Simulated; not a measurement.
Epitaxial strain in NbRu: moduli and critical thickness

Theory: DFT PBEsol, scalar-relativistic, plane waves, PAW. Settings: 420 eV cutoff, 18×18×16 k-mesh, Gaussian smearing of 0.10 eV, no spin polarisation.

Starting point, cell and atoms relaxed:

```
CELL_PARAMETERS angstrom
3.02548 0.00000 0.00000
0.00000 3.02548 0.00000
0.00000 0.00000 3.38216
ATOMIC_POSITIONS crystal
Nb 0.00000 0.00000 0.00000
Ru 0.50000 0.50000 0.50000
```

The a-b plane is strained alike in both directions, as on a substrate, while c and the atoms relax within the symmetry that the strain leaves. Stress is positive in compression; energies are free energies at the smearing used, per atom. In a metal the modulus and the response of c depend on the k mesh and the smearing, and in simple metals such as Al they can be off by tens of per cent.

```
strain (%) c (Å)  σ in plane (GPa)  ΔE (meV/atom)
      -3.0  3.5151              8.69          25.58
      -2.0  3.4699              5.75          11.43
      -1.0  3.4234              2.96           3.19
      +0.0  3.3822              0.05           0.00
      +1.0  3.3379             -2.67           2.27
      +2.0  3.2947             -5.19          10.09
      +3.0  3.2324             -5.43          20.82
```

Get the biaxial modulus twice, from the stresses and from the energies of the innermost pair.

From stress: M = −Δσ/Δε = (2.96 − (-2.67)) / 0.020 = 282 GPa. Two in-plane directions each store σε/2, so the energy density is Mε²: M = (mean ΔE)/(V ε²) = 2.73 meV / (15.479 Å³ × 0.010²) × 0.16022 GPa Å³/meV = 282 GPa. The two agree.

How well does Mε², with M from the stresses, predict the outermost points?

24.5 meV predicted against 25.6 computed at -3.0 %; 24.5 meV predicted against 20.8 computed at +3.0 %. The departures hold terms beyond second order and the noise of the energies.

How does c respond, and up to what thickness can a film with 1 % or 2 % misfit stay coherent on a thick substrate?

c answers with ε_c = −1.26 ε. In an isotropic solid that ratio is 2ν/(1 − ν), so ν = r/(2 + r) = 0.39. A film of thickness h stores Mε²h per area, 28.2 mJ/m² per nm at 1 %. The Matthews–Blakeslee balance for pure edge misfit dislocations, h = b/(8πf(1 + ν)) × (ln(h/b) + 1), with b taken as the in-plane vector a = 3.03 Å, solved by iteration, gives 2.8 nm at f = 1 % and 0.9 nm at 2 %. This is an isotropic estimate in which the moduli cancel; the real Burgers vector, glide system, anisotropy and slow kinetics can shift it by a factor of a few, mostly upward.

Wall time of the runs with 2 atoms in the input, where recorded: PBEsol single point, 16 s; PBEsol cell relaxation (6 runs), 64 to 91 s each. They ran on one thread of Arm Neoverse V2. Launch command: `dft run input.yaml --threads 1 --pin off --max-ram 2560MiB --backend cpu --events-out ev --progress --plain --runs-dir out`. Each time covers all that its run computed. The hosts were shared, so the times are rough. The program was a development build.
